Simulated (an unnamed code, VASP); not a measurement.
CuO in VASP and in the unnamed code

INCAR

```
SYSTEM = CuO
PREC = Accurate
ENCUT = 520
EDIFF = 1E-6
ISMEAR = -1
SIGMA = 0.05
LREAL = .False.
LASPH = .True.
NELM = 80
ALGO = Normal
ISIF = 2
LWAVE = .False.
LCHARG = .False.
GGA = RP
NBANDS = 25
```

KPOINTS

```
Automatic mesh
0
Gamma
  10 10 5
  0 0 0
```

File POSCAR:

```
CuO
1.0
    2.3601776944     -1.7247471694      0.0000000000
    2.3601776944      1.7247471694      0.0000000000
   -0.8662490821      0.0000000000      5.0929466782
Cu O
2 2
Direct
    0.0032000000      0.4968000000      0.0000000000
    0.4968000000      0.0032000000      0.5000000000
    0.5714000000      0.4056000000      0.2537000000
    0.4056000000      0.5714000000      0.7537000000
```

The input input.yaml:

```yaml
crystal:
  lattice:
    - [2.3601776944, -1.7247471694, 0.0]
    - [2.3601776944, 1.7247471694, 0.0]
    - [-0.8662490821, 0.0, 5.0929466782]
  atoms:
    - { symbol: Cu, position: [0.0032, 0.4968, 0.0] }
    - { symbol: Cu, position: [0.4968, 0.0032, 0.5] }
    - { symbol: O, position: [0.5714, 0.4056, 0.2537] }
    - { symbol: O, position: [0.4056, 0.5714, 0.7537] }
hamiltonian:
  xc: rpbe
  pseudopotentials: { kind: paw }
kpoints:
  mp_grid: { grid: [10, 10, 5] }
scf:
  occupations: { method: fermi_dirac, width: 0.05 }
output:
  forces: true
  stress: true
  eigenvalues: true
```

Alike in both runs: task single point; functional RPBE; k mesh 10 × 10 × 5; occupations fermi-dirac, width 0.05 eV; no spin polarisation.

|  | VASP | unnamed code |
| --- | --- | --- |
| version | VASP 6.6.1 | unnamed code |
| potentials or method | VASP PAW PBE potentials, release 64 (Cu, O) | unnamed-code PAW |
| plane-wave cutoff (eV) | 520 | 420 |
| valence electrons in the cell | 34 | 50 |

```csv
,VASP,unnamed code,unnamed code less VASP
gap on the k mesh at the Fermi level (eV),none,none,-
pressure (GPa),8.3,7.6,-0.73
largest component of the traceless stress (GPa),1.76,1.68,-0.085
rms of the force components (eV/Å),0.424,0.415,-0.0091
```

Atom by atom the forces differ by 0.022 eV/Å (rms over components). A gap of «none» marks a metal or a gap that the smearing closes. The two sets of potentials don't hold the same shells in valence.

Caveats: the run has no spin polarisation; semilocal functionals often make such compounds metallic where correlation or magnetic order opens a gap, which also shifts bond lengths; the PAW data sets were made with another functional, which shifts forces and pressure a little (VASP); the pressure holds a Pulay correction of +0.6 GPa for the finite cutoff (unnamed code); the PAW data sets come from PBE, with cores solved anew for the run's functional, which leaves a small shift of forces and pressure (unnamed code).

Time and hardware:

- unnamed code: 8.5 s of wall time on 2 threads of an Arm Neoverse V1, started by `dft run input.yaml --threads 2 --pin off --max-ram 5632MiB --backend cpu --events-out ev --progress --plain --runs-dir out`.

Each run was timed once on a shared host, so it is rough. A time includes anything else that the run computed. The unnamed code was a development build.
